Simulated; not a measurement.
ThGe2Rh2:

```
Th Rh Ge
1.0
    -2.11500    2.11500    5.02100
     2.11500   -2.11500    5.02100
     2.11500    2.11500   -5.02100
Th Rh Ge
1 2 2
Direct
  0.00000 0.00000 0.00000
  0.25000 0.75000 0.50000
  0.75000 0.25000 0.50000
  0.62500 0.62500 0.00000
  0.37500 0.37500 0.00000
```

| Property | Result |
| --- | --- |
| Program | unnamed code |
| Task | single point |
| Functional | PBE |
| Potentials or basis | built-in PAW |
| Cutoff | 420 eV (not typed: the program's choice for these potentials) |
| k mesh | 9 × 9 × 9 |
| Occupations | fermi-dirac, width 0.05 eV |
| Spin | no spin polarisation |

On this cell: pressure 4.7 GPa; largest force 0.542 eV/Å; band gap on the k mesh none (metal or under the smearing width).

The same run follows on a disturbed copy (atoms moved at random, drawn with an rms of 0.05 Å):

```
CELL_PARAMETERS angstrom
-2.11500 2.11500 5.02100
2.11500 -2.11500 5.02100
2.11500 2.11500 -5.02100
ATOMIC_POSITIONS crystal
Th 0.00365 0.00607 0.00461
Rh 0.23943 0.73639 0.48296
Rh 0.75443 0.25237 0.50807
Ge 0.63101 0.63365 0.01582
Ge 0.37375 0.37555 0.00082
```

What does the disturbed cell give?

The energy (extrapolated to zero smearing) moves by +9.1 meV/atom; pressure 5.1 GPa; largest force 0.864 eV/Å; band gap on the k mesh none (metal or under the smearing width).

Forces on the atoms (eV/Å):
```
Th   0.016  0.044 -0.251
Rh   0.507  0.627  0.266
Rh   0.039 -0.329  0.053
Ge  -0.265 -0.540 -0.620
Ge  -0.297  0.199  0.552
```

Stress tensor (GPa, compression positive):
```
 3.41  0.02 -0.35
 0.02  4.13  1.22
-0.35  1.22  7.64
```

Caveats: spin-orbit coupling is left out, which moves the levels of the heavy elements; the cell's inner coordinates are idealised or old, which leaves forces on the atoms.

Timing: of two timed runs behind this (PBE single point; inputs of 5 atoms), the shorter needed 7.3 s of wall time and the longer 63 s, on 2 threads of Arm Neoverse V2. Launch command: `dft run input.yaml --threads 2 --pin off --max-ram 5120MiB --backend cpu --events-out ev --progress --plain --runs-dir out`. The hosts were shared with other jobs. The program was a development build.
